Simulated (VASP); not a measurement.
Wanted: the native input for a VASP 6.6.1 run.

| Quantity | Value |
| --- | --- |
| Task | single point |
| Functional | PBEsol |
| Potentials or basis | VASP PAW PBE potentials, release 64 (S, Zr_sv) |
| Cutoff | 520 eV |
| k mesh | 6 × 6 × 1 |
| Occupations | fermi-dirac, width 0.05 eV |
| Spin | no spin polarisation |
| Hubbard terms | Zr d U = 4 eV |
| Dipole correction | yes |
| Further INCAR settings | ALGO = Normal; EDIFF = 1e-06; NBANDS = 46 |

The structure of ZrS lies in POSCAR:

```
ZrS
1.0
    3.5500000000      0.0000000000      0.0000000000
    0.0000000000      3.5500000000      0.0000000000
    0.0000000000      0.0000000000     25.2222000000
S Zr
4 4
Direct
    0.0000000000      0.5000000000      0.2973570902
    0.5000000000      0.0000000000      0.4524664779
    0.0000000000      0.5000000000      0.5475335221
    0.5000000000      0.0000000000      0.7026429098
    0.5000000000      0.0000000000      0.3273782620
    0.0000000000      0.5000000000      0.4224453061
    0.5000000000      0.0000000000      0.5775546939
    0.0000000000      0.5000000000      0.6726217380
```

One way to write it, as run:

INCAR

```
ALGO = Normal ; DIPOL = 0.5 0.5 0.500
EDIFF = 1E-6 ; ENCUT = 520
GGA = PS ; IDIPOL = 3
ISIF = 2 ; ISMEAR = -1
LASPH = True ; LCHARG = False
LDAU = True ; LDAUJ = 0 0
LDAUL = -1 2 ; LDAUPRINT = 1
LDAUTYPE = 2 ; LDAUU = 0 4
LDIPOL = True ; LMAXMIX = 4
LREAL = False ; LWAVE = False
NBANDS = 46 ; NELM = 60
PREC = Accurate ; SIGMA = 0.05
```

KPOINTS

```
k-points
0
Gamma
  6 6 1
```

Potentials or basis: VASP PAW PBE potentials, release 64 (S, Zr_sv).

Command:

```bash
$ cat potpaw_PBE.64/S/POTCAR potpaw_PBE.64/Zr_sv/POTCAR > POTCAR
$ mpirun -np 1 vasp_std > vasp.out
```

It gave:

The largest force is 1.151 eV/Å. The band gap on the k mesh is none (metal or under the smearing width).

Caveat: the PAW data sets were made with another functional, which shifts forces and pressure a little; U without spin polarisation on a metal has little footing.

It took 6.4 min on 1 thread of Intel(R) Xeon(R) Platinum 8375C CPU @ 2.90GHz (Ice Lake), on a shared host, peak memory 0.4 GiB.
